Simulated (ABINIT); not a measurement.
# BeSe (F-43m) in ABINIT: convergence with smearing width

Aim: find how far smearing width must go before the results for BeSe settle, at RPBE. This setting moves, with any that are tied to it; all else stays.

Program: ABINIT 10.8.3 (patched build). These are calculated values, not measurements. Logs are shortened: lines on timing, memory, paths and dates and some standing lists are left out, and cuts for length are marked. The log counts tension as positive stress, the text compression.

## (1) Starting point

The structure is cubic, space group F-43m (No. 216). Conventional cell: a = 5.070 Å, b = 5.070 Å, c = 5.070 Å, α = 90.00°, β = 90.00°, γ = 90.00°. Se (site symmetry -43m) has 4 Be at 2.20 Å as nearest neighbours. Be (site symmetry -43m) has 4 Se at 2.20 Å as nearest neighbours.

## (2) With smearing width 0.272 eV

run.abi reads:

```
# Pseudopotentials
pp_dirpath "./"
pseudos "Se_ONCV_PBE-1.2.upf, Be_ONCV_PBE-1.2.upf"

# Structure
acell 6.7747274576 6.7747274576 6.7747274576
rprim
     0.0000000000     0.7071067812     0.7071067812
     0.7071067812     0.0000000000     0.7071067812
     0.7071067812     0.7071067812     0.0000000000
ntypat 2
znucl 34 4
natom 2
typat 1 2
xcart
     7.1856835889     7.1856835889     7.1856835889
     0.0000000000     0.0000000000     0.0000000000

# Plane-wave basis
ecut 707.496042 eV

# k points
kptopt 1
ngkpt 9 9 9
nshiftk 1
shiftk 0.0 0.0 0.0

# Exchange and correlation
ixc 15

# Bands and occupations
nband 9
occopt 4
tsmear 0.00999582

# SCF cycle
nstep 100
tolvrs 1.0e-10

# Output
iomode 3
prtwf 0
prtden 0
prteig 0
prtebands 0
enunit 1
```

Potentials or basis: SG15 NC PBE v1.2.

Launch:

```sh
abinit run.abi > log 2>&1
```

run.abo:

```text
.Version 10.8.3 of ABINIT
 Symmetries : space group F-4 3 m (#216); Bravais cF (face-center cubic)
================================================================================
 Values of the parameters that define the memory need of the present run
     intxc =       0    ionmov =       0      iscf =       7    lmnmax =       6
     lnmax =       6     mgfft =      32  mpssoang =       3    mqgrid =    3001
     natom =       2  nloc_mem =       1    nspden =       1   nspinor =       1
    nsppol =       1      nsym =      24    n1xccc =       0    ntypat =       2
    occopt =       4   xclevel =       2
       mpw =        1403          nfft =       32768          nkpt =          35
================================================================================
================================================================================

--------------------------------------------------------------------------------
------------- Echo of variables that govern the present computation ------------
--------------------------------------------------------------------------------
 -outvars: echo values of preprocessed input variables --------
            acell      6.7747274576E+00  6.7747274576E+00  6.7747274576E+00 Bohr
              amu      7.89600000E+01  9.01218200E+00
             ecut      2.60000000E+01 Hartree
           enunit           1
              ixc          15
         kptrlatt        9    0    0      0    9    0      0    0    9
          kptrlen      6.09725471E+01
            natom           2
            nband           9
            ngfft          32      32      32
             nkpt          35
            nstep         100
             nsym          24
           ntypat           2
           occopt           4
           prtden           0
        prtebands           0
           prteig           0
            prtwf           0
            rprim      0.0000000000E+00  7.0710678120E-01  7.0710678120E-01
                       7.0710678120E-01  0.0000000000E+00  7.0710678120E-01
                       7.0710678120E-01  7.0710678120E-01  0.0000000000E+00
          spgroup         216
           tolvrs      1.00000000E-10
           tsmear      9.99582000E-03 Hartree
            typat      1  2
           xangst      3.8024999974E+00  3.8024999974E+00  3.8024999974E+00
                      -9.3238133403E-11 -9.3238344484E-11 -9.3238133403E-11
            xcart      7.1856835889E+00  7.1856835889E+00  7.1856835889E+00
                      -1.7619453662E-10 -1.7619493551E-10 -1.7619453662E-10
             xred      7.4999999998E-01  7.4999999998E-01  7.4999999998E-01
                      -1.8390206025E-11 -1.8390122758E-11 -1.8390206025E-11
            znucl       34.00000    4.00000

================================================================================

 chkinp: Checking input parameters for consistency.

================================================================================
== DATASET  1 ==================================================================

--- !DatasetInfo
iteration_state: {dtset: 1, }
dimensions: {natom: 2, nkpt: 35, mband: 9, nsppol: 1, nspinor: 1, nspden: 1, mpw: 1403, }
cutoff_energies: {ecut:  26.0, pawecutdg:  -1.0, }
electrons: {nelect:   1.00000000E+01, charge:   0.00000000E+00, occopt:   4.00000000E+00, tsmear:   9.99582000E-03, }
meta: {optdriver: 0, ionmov: 0, optcell: 0, iscf: 7, paral_kgb: 0, }
...

 Exchange-correlation functional for the present dataset will be:
  GGA: RPBE functional - ixc=15
  Hammer, L. B. Hansen, and J. K. Norskov, PRB 59, 7413 (1999)

 Real(R)+Recip(G) space primitive vectors, cartesian coordinates (Bohr,Bohr^-1):
 R(1)=  0.0000000  4.7904557  4.7904557  G(1)= -0.1043742  0.1043742  0.1043742
 R(2)=  4.7904557  0.0000000  4.7904557  G(2)=  0.1043742 -0.1043742  0.1043742
 R(3)=  4.7904557  4.7904557  0.0000000  G(3)=  0.1043742  0.1043742 -0.1043742
 Unit cell volume ucvol=  2.1986722E+02 bohr^3
 Angles (23,13,12)=  6.00000000E+01  6.00000000E+01  6.00000000E+01 degrees

 getcut: wavevector=  0.0000  0.0000  0.0000  ngfft=  32  32  32
         ecut(hartree)=     26.000   => boxcut(ratio)=   2.05782

--- Pseudopotential description ------------------------------------------------
- pspini: atom type   1  psp file is ./Se_ONCV_PBE-1.2.upf
12 -101130 2 -1 602                           pspcod,pspxc,lmax,lloc,mmax
     nproj     2     2     2

- pspini: atom type   2  psp file is ./Be_ONCV_PBE-1.2.upf
12 -101130 1 -1 602                           pspcod,pspxc,lmax,lloc,mmax
     nproj     2     2     0

   1.39959839E+02                                ecore*ucvol(ha*bohr**3)
--------------------------------------------------------------------------------

================================================================================

--- !BeginCycle
iteration_state: {dtset: 1, }
solver: {iscf: 7, nstep: 100, nline: 4, wfoptalg: 0, }
tolerances: {tolvrs: 1.00E-10, }
...

     iter   Etot(hartree)      deltaE(h)  residm     vres2
 ETOT  1  -22.829017608281    -2.283E+01 6.501E-02 9.560E+00
 ETOT  2  -22.840510947838    -1.149E-02 9.712E-03 3.430E-01
 ETOT  3  -22.840555080721    -4.413E-05 4.141E-04 1.686E-02
 ETOT  4  -22.840556516548    -1.436E-06 1.339E-04 1.506E-03
 ETOT  5  -22.840556603433    -8.689E-08 3.661E-05 1.616E-04
 ETOT  6  -22.840556612389    -8.955E-09 1.059E-05 2.496E-06
 ETOT  7  -22.840556612549    -1.598E-10 2.665E-06 1.846E-08
 ETOT  8  -22.840556612550    -9.024E-13 7.405E-07 2.330E-10
 ETOT  9  -22.840556612550    -1.776E-14 1.685E-07 1.091E-11

 At SCF step    9       vres2   =  1.09E-11 < tolvrs=  1.00E-10 =>converged.

 Cartesian components of stress tensor (hartree/bohr^3)
  sigma(1 1)= -2.60600036E-04  sigma(3 2)=  0.00000000E+00
  sigma(2 2)= -2.60600036E-04  sigma(3 1)=  0.00000000E+00
  sigma(3 3)= -2.60600036E-04  sigma(2 1)=  0.00000000E+00

--- !ResultsGS
iteration_state: {dtset: 1, }
comment   : Summary of ground state results
lattice_vectors:
- [  0.0000000,   4.7904557,   4.7904557, ]
- [  4.7904557,   0.0000000,   4.7904557, ]
- [  4.7904557,   4.7904557,   0.0000000, ]
lattice_lengths: [   6.77473,    6.77473,    6.77473, ]
lattice_angles: [ 60.000,  60.000,  60.000, ] # degrees, (23, 13, 12)
lattice_volume:   2.1986722E+02
convergence: {deltae: -1.776E-14, res2:  1.091E-11, residm:  1.685E-07, diffor: null, }
etotal    :  -2.28405566E+01
entropy   :   0.00000000E+00
fermie    :   1.62610636E-01
cartesian_stress_tensor: # hartree/bohr^3
- [ -2.60600036E-04,   0.00000000E+00,   0.00000000E+00, ]
- [  0.00000000E+00,  -2.60600036E-04,   0.00000000E+00, ]
- [  0.00000000E+00,   0.00000000E+00,  -2.60600036E-04, ]
pressure_GPa:   7.6671E+00
xred      :
- [  7.5000E-01,   7.5000E-01,   7.5000E-01, Se]
- [ -1.8390E-11,  -1.8390E-11,  -1.8390E-11, Be]
cartesian_forces: # hartree/bohr
- [  2.19564609E-31,   2.19564609E-31,  -6.58693828E-31, ]
- [ -2.19564609E-31,  -2.19564609E-31,   6.58693828E-31, ]
force_length_stats: {min:   7.28213427E-31, max:   7.28213427E-31, mean:   7.28213427E-31, }
...

 Integrated electronic density in atomic spheres:
 ------------------------------------------------
 Atom  Sphere_radius  Integrated_density
    1        2.00000          3.40587260
    2        2.00000          3.14761228
================================================================================

 ----iterations are completed or convergence reached----

 Mean square residual over all n,k,spin=   53.497E-11; max=  16.849E-08
 reduced coordinates (array xred) for    2 atoms
       0.749999999982      0.749999999982      0.749999999982
      -0.000000000018     -0.000000000018     -0.000000000018
 rms dE/dt=  2.9750E-30; max dE/dt=  4.2073E-30; dE/dt below (all hartree)
    1       0.000000000000      0.000000000000     -0.000000000000
    2       0.000000000000      0.000000000000      0.000000000000

 cartesian coordinates (angstrom) at end:
    1      3.80249999742590     3.80249999742590     3.80249999742590
    2     -0.00000000009324    -0.00000000009324    -0.00000000009324

 cartesian forces (hartree/bohr) at end:
    1      0.00000000000000     0.00000000000000    -0.00000000000000
    2     -0.00000000000000    -0.00000000000000     0.00000000000000
 frms,max,avg= 4.2043422E-31 6.5869383E-31   0.000E+00  0.000E+00  0.000E+00 h/b

 cartesian forces (eV/Angstrom) at end:
    1      0.00000000000000     0.00000000000000    -0.00000000000000
    2     -0.00000000000000    -0.00000000000000     0.00000000000000
 frms,max,avg= 2.1619597E-29 3.3871399E-29   0.000E+00  0.000E+00  0.000E+00 e/A
 length scales=  6.774727457600  6.774727457600  6.774727457600 bohr
              =  3.585031378209  3.585031378209  3.585031378209 angstroms
 Fermi (or HOMO) energy (eV) =   4.42486   Average Vxc (eV)=  -9.40766
 Eigenvalues (   eV  ) for nkpt=  35  k points:
 kpt#   1, nband=  9, wtk=  0.00137, kpt=  0.0000  0.0000  0.0000 (reduced coord)
 -95.71001   -9.71232    4.37373    4.37373    4.37373    9.18899    9.45572    9.45572
   9.45572
 prteigrs : prtvol=0 or 1, do not print more k-points.

--- !EnergyTerms
iteration_state     : {dtset: 1, }
comment             : Components of total free energy in Hartree
kinetic             :  9.29074787575540E+00
hartree             :  2.91193920589799E+00
xc                  : -4.22837693808949E+00
Ewald energy        : -1.44509087574608E+01
psp_core            :  6.36565279239369E-01
local_psp           : -5.93442094919348E+00
non_local_psp       : -1.10661895549460E+01
internal            : -2.28406438387971E+01
'-kT*entropy'       :  8.72262475314484E-05
total_energy        : -2.28405566125495E+01
total_energy_eV     : -6.21523208057281E+02
band_energy         : -7.34083085228106E+00
...

 Cartesian components of stress tensor (hartree/bohr^3)
  sigma(1 1)= -2.60600036E-04  sigma(3 2)=  0.00000000E+00
  sigma(2 2)= -2.60600036E-04  sigma(3 1)=  0.00000000E+00
  sigma(3 3)= -2.60600036E-04  sigma(2 1)=  0.00000000E+00

-Cartesian components of stress tensor (GPa)         [Pressure=  7.6671E+00 GPa]
- sigma(1 1)= -7.66711775E+00  sigma(3 2)=  0.00000000E+00
- sigma(2 2)= -7.66711775E+00  sigma(3 1)=  0.00000000E+00
- sigma(3 3)= -7.66711775E+00  sigma(2 1)=  0.00000000E+00

== END DATASET(S) ==============================================================
================================================================================

 -outvars: echo values of variables after computation  --------
            acell      6.7747274576E+00  6.7747274576E+00  6.7747274576E+00 Bohr
           etotal     -2.2840556613E+01
            fcart      2.1956460939E-31  2.1956460939E-31 -6.5869382817E-31
                      -2.1956460939E-31 -2.1956460939E-31  6.5869382817E-31
            rprim      0.0000000000E+00  7.0710678120E-01  7.0710678120E-01
                       7.0710678120E-01  0.0000000000E+00  7.0710678120E-01
                       7.0710678120E-01  7.0710678120E-01  0.0000000000E+00
           strten     -2.6060003558E-04 -2.6060003558E-04 -2.6060003558E-04
                       0.0000000000E+00  0.0000000000E+00  0.0000000000E+00
           xangst      3.8024999974E+00  3.8024999974E+00  3.8024999974E+00
                      -9.3238133403E-11 -9.3238344484E-11 -9.3238133403E-11
             xred      7.4999999998E-01  7.4999999998E-01  7.4999999998E-01
                      -1.8390206025E-11 -1.8390122758E-11 -1.8390206025E-11
 Calculation completed.
```

Wall time 11 s (1 thread of Arm Neoverse V1, shared host); peak memory 0.06 GiB.

What came out:

| Property | Result |
| --- | --- |
| Free energy | -621.5232 eV |
| Pressure | 7.7 GPa |
| Band gap on the k mesh | 2.73 eV, indirect (least direct gap 4.82 eV) |
| Valence electrons inside the program's atomic spheres | Se 3.41; Be 3.15 |

## (3) With smearing width 0.2 eV

Changes to run.abi since step 2:

```diff
@@ -33,3 +33,3 @@
 occopt 4
-tsmear 0.00999582
+tsmear 0.00734986
```

Potentials or basis: SG15 NC PBE v1.2.

Launch:

```sh
abinit run.abi > log 2>&1
```

Run time: 11 s. Hardware: 1 thread of Arm Neoverse V1, shared host; peak memory 0.06 GiB.

Results (log left out):

```yaml
Free_energy: -621.5238 eV
Pressure: 7.7 GPa
Band_gap_on_the_k_mesh: 2.73 eV, indirect (least direct gap 4.82 eV)
Valence_electrons_inside_the_program's_atomic_spheres: Se 3.41; Be 3.15
```

## (4) With smearing width 0.136 eV

Changes to run.abi since step 3:

```diff
@@ -33,3 +33,3 @@
 occopt 4
-tsmear 0.00734986
+tsmear 0.00499791
```

Launch:

```sh
abinit run.abi > log 2>&1
```

Wall time 11 s (1 thread of Arm Neoverse V1, shared host); peak memory 0.06 GiB.

The run converged. Its results:

```yaml
Free_energy: -621.5245 eV
Pressure: 7.7 GPa
Band_gap_on_the_k_mesh: 2.73 eV, indirect (least direct gap 4.82 eV)
Valence_electrons_inside_the_program's_atomic_spheres: Se 3.41; Be 3.15
```

## (5) With smearing width 0.1 eV

Changes to run.abi since step 4:

```diff
@@ -33,3 +33,3 @@
 occopt 4
-tsmear 0.00499791
+tsmear 0.00367493
```

Launch:

```sh
abinit run.abi > log 2>&1
```

Wall time 11 s (1 thread of Arm Neoverse V1, shared host); peak memory 0.06 GiB.

It converged, with:

* Free energy: -621.5245 eV
* Pressure: 7.7 GPa
* Band gap on the k mesh: 2.73 eV, indirect (least direct gap 4.82 eV)
* Valence electrons inside the program's atomic spheres: Se 3.41; Be 3.15

## (6) With smearing width 0.05 eV

Changes to run.abi since step 5:

```diff
@@ -33,3 +33,3 @@
 occopt 4
-tsmear 0.00367493
+tsmear 0.00183747
```

Potentials or basis: SG15 NC PBE v1.2.

Launch:

```sh
abinit run.abi > log 2>&1
```

It took 11 s on 1 thread of Arm Neoverse V1, shared host; peak memory 0.06 GiB.

The run converged. Its results:

```
Free energy                                           : -621.5245 eV
Pressure                                              : 7.7 GPa
Band gap on the k mesh                                : 2.73 eV, indirect (least direct gap 4.82 eV)
Valence electrons inside the program's atomic spheres : Se 3.41; Be 3.15
```

## (7) With smearing width 0.025 eV

Changes to run.abi since step 6:

```diff
@@ -33,3 +33,3 @@
 occopt 4
-tsmear 0.00183747
+tsmear 0.00091873
```

Launch:

```sh
abinit run.abi > log 2>&1
```

Wall time 11 s (1 thread of Arm Neoverse V1, shared host); peak memory 0.06 GiB.

Results (log left out):

```
Free energy                                           : -621.5245 eV
Pressure                                              : 7.7 GPa
Band gap on the k mesh                                : 2.73 eV, indirect (least direct gap 4.82 eV)
Valence electrons inside the program's atomic spheres : Se 3.41; Be 3.15
```

## (8) With smearing width 0.01 eV

Changes to run.abi since step 7:

```diff
@@ -33,3 +33,3 @@
 occopt 4
-tsmear 0.00091873
+tsmear 0.00036749
```

Launch:

```sh
abinit run.abi > log 2>&1
```

Run time: 11 s. Hardware: 1 thread of Arm Neoverse V1, shared host; peak memory 0.06 GiB.

It converged, with:

```
Free energy                                           : -621.5245 eV
Pressure                                              : 7.7 GPa
Band gap on the k mesh                                : 2.73 eV, indirect (least direct gap 4.82 eV)
Valence electrons inside the program's atomic spheres : Se 3.41; Be 3.15
```

## (9) Summary

```csv
smearing width,energy less the tightest run (meV/atom),SCF cycles,CPU time (s),peak memory (GiB)
0.272 eV,0.63,9,11,0.06
0.2 eV,0.34,9,11,0.06
0.136 eV,0.00,9,11,0.06
0.1 eV,0.00,9,11,0.06
0.05 eV,0.00,9,11,0.06
0.025 eV,0.00,9,11,0.06
0.01 eV,0.00,9,11,0.06
```

Against the tightest run, the energy stays within 1 meV/atom from 0.272 eV on. The tightest run that finished is the yardstick and may itself not be fully converged.

Caveats: the potentials were made for another functional, which shifts forces and pressure; an odd mesh through Γ misses points on the zone boundary, where band edges often lie.
